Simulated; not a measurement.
## Relaxing NiTe2

Computed with an electronic-structure code, DFT PBE+D3(BJ), scalar-relativistic, plane waves, PAW. (420 eV cutoff, 12×12×8 k-mesh, Gaussian smearing of 0.10 eV, no spin polarisation)

What was changed: relaxed at -1 GPa.

Input:

```yaml
crystal:
  lattice:
    - [3.8534878444, 0.0, 0.0]
    - [-1.9267439222, 3.3372183664, 0.0]
    - [0.0, 0.0, 5.1337052334]
  atoms:
    - { symbol: Ni, position: [0.0, 0.0, 0.0] }
    - { symbol: Te, position: [0.3333333333, 0.6666666667, 0.2561831236] }
    - { symbol: Te, position: [0.6666666667, 0.3333333333, 0.7438168764] }
basis:
  ecutwfc: 420
kpoints:
  mp_grid: { grid: [12, 12, 8] }
hamiltonian:
  xc: pbe
  dispersion: d3bj
scf:
  occupations: { method: gaussian, width: 0.1 }
output:
  forces: true
  stress: true
  eigenvalues: true
relax:
  adjacent_minimum: "off"
  f_tol: 0.008
  max_steps: 50
  cell: { stress_tol: 0.08, p_target: -1.0 }
```

F is the free energy. Steps run on the plane waves of an earlier cell, but the last one, and at times one on the way, on a freshly chosen basis, so a repeated geometry can differ a little in energy. The relaxation lowers the enthalpy F + PV at the target pressure, so F itself can rise.

At step 2 F + PV rises: a step can overshoot before the optimiser corrects it.

Steps:

| step | F − F(1) (eV) | largest force component (eV/Å) | V (Å³/atom) | P (GPa) |
| --- | --- | --- | --- | --- |
| 1 | 0.0000 | 0.060 | 22.006 | -0.85 |
| 2 | 0.0169 | 0.194 | 22.538 | -1.31 |
| 3 | 0.0020 | 0.007 | 22.161 | -1.03 |
| 4 | 0.0017 | 0.008 | 22.146 | -0.97 |
| 5 | 0.0021 | 0.007 | 22.167 | -1.05 |
| 6 | 0.0020 | 0.007 | 22.167 | -1.06 |

Relaxed structure:

```
CELL_PARAMETERS angstrom
3.85413 0.00000 0.00000
-1.92707 3.33778 0.00000
0.00000 0.00000 5.16947
ATOMIC_POSITIONS crystal
Ni 0.00000 0.00000 0.00000
Te 0.33333 0.66667 0.25395
Te 0.66667 0.33333 0.74605
```

It takes space group P-3m1 (No. 164, trigonal). The conventional cell has a = 3.854 Å, b = 3.854 Å, c = 5.169 Å, α = 90.00°, β = 90.00°, γ = 120.00°. Around Ni (site symmetry -3m) lie 6 Te at 2.58 Å. Te (site symmetry 3m) is surrounded by 3 Ni at 2.58 Å.

The run converged. The run took about 100 core-seconds.